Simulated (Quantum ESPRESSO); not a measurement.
BeNi under changes of volume

One of the cells (8.657 Å³/atom); the others are scaled copies at fixed shape and fractional positions:

```
Ni Be
1.0
     2.58700    0.00000    0.00000
     0.00000    2.58700    0.00000
     0.00000    0.00000    2.58700
Ni Be
1 1
Direct
  0.50000 0.50000 0.50000
  0.00000 0.00000 0.00000
```

The cell comes from a database or a generator and needn't be the stable form of this composition.

| Quantity | Value |
| --- | --- |
| Program | Quantum ESPRESSO 7.5 |
| Functional | PBE |
| Potentials or basis | SSSP 1.3 efficiency PBE |
| Cutoff | 748 eV |
| Density cutoff | 5987 eV |
| k mesh | 10 × 10 × 10 |
| Occupations | fermi-dirac, width 0.05 eV |
| Spin | collinear spin, ferromagnetic start |
| Starting moments | [1.0, 0.0] μB |

```tsv
volume (Å³/atom)	energy over the lowest point (meV/atom)	pressure (GPa)
8.137	46.67	20.4
8.311	27.35	15.1
8.484	13.52	10.3
8.657	4.68	5.9
8.830	0.31	2.0
9.003	0.00	-1.6
9.176	?	?
```

Task: What does the run at 9.176 Å³/atom give?

Result: Energy over the lowest point 3.35 meV/atom; pressure -4.8 GPa.

Worked out: A Birch-Murnaghan fit of order 3 (a polynomial in V^(-2/3)) to the other rows has its minimum at 8.93 Å³/atom with B0 = V·E''(V) = 185 GPa and B' = 3.8. It gives 3.42 meV/atom at 9.176 Å³/atom, against the run's 3.35, and -dE/dV = -4.8 GPa, against -4.8.

Energies are extrapolated to zero smearing.

Run times: 7 timed runs behind this (PBE single point; inputs of 2 atoms) took 40 to 42 s of wall time each (median 40 s), on one thread of Arm Neoverse V2. Launch command: `OMP_NUM_THREADS=1 pw.x -in pw.in > pw.out`. The hosts were shared with other jobs, which can slow a run.
